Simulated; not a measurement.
Runs of the program on TePt. It takes space group R-3m (No. 166, trigonal). Conventional cell: a = 3.963 Å, b = 3.963 Å, c = 19.983 Å, α = 90.00°, β = 90.00°, γ = 120.00°. Around Pt (site symmetry 3m) lie 3 Te at 2.59 Å and 3 Pt at 2.72 Å. Around Te (site symmetry 3m) lie 3 Pt at 2.59 Å.

| level | gap on the mesh (eV) | pressure (GPa) | relaxed volume (Å³/atom) |
| --- | --- | --- | --- |
| RPBE+D3(BJ) | none | 0.0 | 18.27 |
| RPBE+D4 | - | 0.0 | (a) |
| PBEsol+D3(BJ) | none | 0.0 | 21.26 |
| PBEsol+D4 | - | 0.0 | 21.68 |

Alike in all rows: task relaxation of cell and atoms; potentials or basis built-in PAW; no spin polarisation; cell relaxed; k mesh 8 × 8 × 8; cutoff (eV) 420; smearing fermi-dirac 0.05 eV.

Question: Estimate the missing entries.

Answer: (a) 21.75.

Caveats: the plane-wave basis is chosen anew once the cell has moved, so the energies of steps on either side of that aren't comparable; the PAW data sets come from PBE, with cores solved anew for the run's functional, which leaves a small shift of forces and pressure; pairwise dispersion overbinds metals, which lowers pressure and volume (some runs); the volume moved by over 15 % (some runs); the volume moved by -19 % from the deposited cell, more than functionals usually miss (some runs).

A k mesh can miss the band edges, and the runs leave out spin-orbit coupling on Pt, Te.

A gap of «none» marks a metal or a gap under the smearing width.

Runs at the PBE level aren't shown here.

Wall-clock times with 4 atoms in the input: PBEsol+D4 cell relaxation, 24 s; PBEsol+D3(BJ) cell relaxation, 26 s; RPBE+D4 cell relaxation, 28 s; RPBE+D3(BJ) cell relaxation, 32 s. They ran on 2 threads of Intel Xeon Platinum 8488C (Sapphire Rapids). This isn't a like-for-like benchmark. The hosts were shared, so the times are rough. The program was a development build.
